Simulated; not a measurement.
**NbW under changes of volume**

One of the cells (16.911 Å³/atom); the others are scaled copies at fixed shape and fractional positions:

```
W Nb
1.0
     1.61743   -2.27363    0.00000
     1.61743    2.27363    0.00000
     0.00000    0.00000    4.59849
W Nb
1 1
Direct
  0.50000 0.50000 0.50000
  0.00000 0.00000 0.00000
```

The cell comes from a database or a generator and needn't be the stable form of this composition.

```yaml
Program: an electronic-structure code
Functional: HSE06
Potentials_or_basis: built-in PAW
Cutoff: "420 eV (not typed: the program's choice for these potentials)"
k_mesh: 6 × 6 × 4
Occupations: fermi-dirac, width 0.05 eV
Spin: no spin polarisation
```

```csv
volume (Å³/atom),energy over the lowest point (meV/atom),pressure (GPa)
15.896,?,?
16.234,5.79,5.6
16.572,0.00,0.3
16.911,4.53,-4.4
17.249,18.43,-8.7
17.587,40.90,-12.5
17.925,71.06,-16.1
```

**Question.** What does the run at 15.896 Å³/atom give?

**Answer.** Energy over the lowest point 23.49 meV/atom; pressure 11.6 GPa.

Worked out: A Birch-Murnaghan fit of order 3 (a polynomial in V^(-2/3)) to the other rows has its minimum at 16.59 Å³/atom with B0 = V·E''(V) = 239 GPa and B' = 3.7 at fixed shape and positions, which overstates the stiffness. It gives 22.95 meV/atom at 15.896 Å³/atom, against the run's 23.49, and -dE/dV = 11.0 GPa, against 11.6.

Energies are extrapolated to zero smearing.

Caveats: all runs use coarse meshes; the PAW data sets come from PBE, with cores solved anew for the run's functional, which leaves a small shift of forces and pressure; the thresholds are loose for stress.

Time and hardware: 7 timed runs behind this (HSE06 single point; inputs of 2 atoms) took 18 to 28 s of wall time each (median 24 s), on one NVIDIA H100 GPU, with 2 threads of AMD EPYC 7R13 (Zen 3). The hosts were shared with other jobs. The program was a development build.
